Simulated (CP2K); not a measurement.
A run of CP2K 2026.2 is set up as follows.

File bese_bands.inp:

```
&GLOBAL
  PROJECT bese_bands
  RUN_TYPE ENERGY
  PRINT_LEVEL LOW
&END GLOBAL
&FORCE_EVAL
  METHOD QS
  &DFT
    BASIS_SET_FILE_NAME BASIS_MOLOPT_UZH
    POTENTIAL_FILE_NAME POTENTIAL_UZH
    &MGRID
      CUTOFF 1250
      REL_CUTOFF 60
      NGRIDS 4
    &END MGRID
    &QS
      METHOD GPW
      EPS_DEFAULT 1.0E-9
    &END QS
    &KPOINTS
      SCHEME MONKHORST-PACK 9 9 9
      GAMMA_CENTERED T
      SYMMETRY T
      SYMMETRY_BACKEND SPGLIB
    &END KPOINTS
    &SCF
      SCF_GUESS ATOMIC
      EPS_SCF 1.0E-6
      MAX_SCF 100
      ADDED_MOS 10
      CHOLESKY OFF
      EPS_EIGVAL 1.0E-7
      &DIAGONALIZATION ON
        ALGORITHM STANDARD
      &END DIAGONALIZATION
      &MIXING ON
        METHOD BROYDEN_MIXING
        ALPHA 0.4
        BETA 1.5
        NBUFFER 8
      &END MIXING
      &SMEAR ON
        METHOD FERMI_DIRAC
        ELECTRONIC_TEMPERATURE [K] 580.226
      &END SMEAR
    &END SCF
    &XC
      &XC_FUNCTIONAL
        &MGGA_X_TB09
        &END MGGA_X_TB09
        &LDA_C_PW
        &END LDA_C_PW
      &END XC_FUNCTIONAL
    &END XC
    &PRINT
      &KPOINTS ON
      &END KPOINTS
      &MULLIKEN ON
      &END MULLIKEN
      &MO ON
        ENERGIES T
        OCCUPATION_NUMBERS T
        &EACH
          QS_SCF 0
        &END EACH
        ADD_LAST NUMERIC
      &END MO
      &LOWDIN ON
      &END LOWDIN
      &HIRSHFELD ON
        SHAPE_FUNCTION DENSITY
      &END HIRSHFELD
      &BAND_STRUCTURE
        FILE_NAME bands.bs
        ADDED_MOS 6
        &KPOINT_SET
          UNITS B_VECTOR
          NPOINTS 6
          SPECIAL_POINT GAMMA 0.00000000 0.00000000 0.00000000
          SPECIAL_POINT X 0.50000000 0.00000000 0.50000000
          SPECIAL_POINT W 0.50000000 0.25000000 0.75000000
          SPECIAL_POINT K 0.37500000 0.37500000 0.75000000
          SPECIAL_POINT GAMMA 0.00000000 0.00000000 0.00000000
          SPECIAL_POINT L 0.50000000 0.50000000 0.50000000
          SPECIAL_POINT U 0.62500000 0.25000000 0.62500000
          SPECIAL_POINT W 0.50000000 0.25000000 0.75000000
          SPECIAL_POINT L 0.50000000 0.50000000 0.50000000
          SPECIAL_POINT K 0.37500000 0.37500000 0.75000000
        &END KPOINT_SET
        &KPOINT_SET
          UNITS B_VECTOR
          NPOINTS 6
          SPECIAL_POINT U 0.62500000 0.25000000 0.62500000
          SPECIAL_POINT X 0.50000000 0.00000000 0.50000000
        &END KPOINT_SET
      &END BAND_STRUCTURE
    &END PRINT
  &END DFT
  &SUBSYS
    &CELL
      A 3.5850313806 0.0000000000 0.0000000000
      B 1.7925156903 3.1047282490 0.0000000000
      C 1.7925156903 1.0349094163 2.9271658648
      PERIODIC XYZ
    &END CELL
    &COORD
      SCALED
      Se  0.7500000000 0.7500000000 0.7500000000
      Be  0.0000000000 0.0000000000 0.0000000000
    &END COORD
    &KIND Se
      BASIS_SET TZVP-MOLOPT-PBE-GTH-q6
      POTENTIAL GTH-PBE-q6
    &END KIND
    &KIND Be
      BASIS_SET TZVP-MOLOPT-PBE-GTH-q4
      POTENTIAL GTH-PBE-q4
    &END KIND
    &PRINT
      &ATOMIC_COORDINATES ON
      &END ATOMIC_COORDINATES
      &CELL ON
      &END CELL
      &SYMMETRY ON
      &END SYMMETRY
    &END PRINT
  &END SUBSYS
  &PRINT
    &FORCES ON
    &END FORCES
  &END PRINT
&END FORCE_EVAL
```

Potentials or basis: POTENTIAL_UZH Se GTH-PBE-q6, Be GTH-PBE-q4; TZVP-MOLOPT-PBE-GTH basis.

Run with:

```console
$ OMP_NUM_THREADS=1 cp2k.psmp -i bese_bands.inp -o bese_bands.out
```

(1) What does it give for the Hirshfeld charges?

(2) Estimate the band gap on the k mesh.

Answers

(1) Se -0.07; Be +0.07 e.

(2) 3.82 eV, indirect (least direct gap 5.21 eV).

Caveat: this is a model potential without an energy functional, so only levels have meaning; the basis of atomic orbitals isn't converged, which shifts pressures, moduli and gaps.

The TB-mBJ band structure behind this (2 atoms in its input) took 54 s on one thread of Intel Xeon 6975P-C (Granite Rapids). The host was shared, so the time is rough.
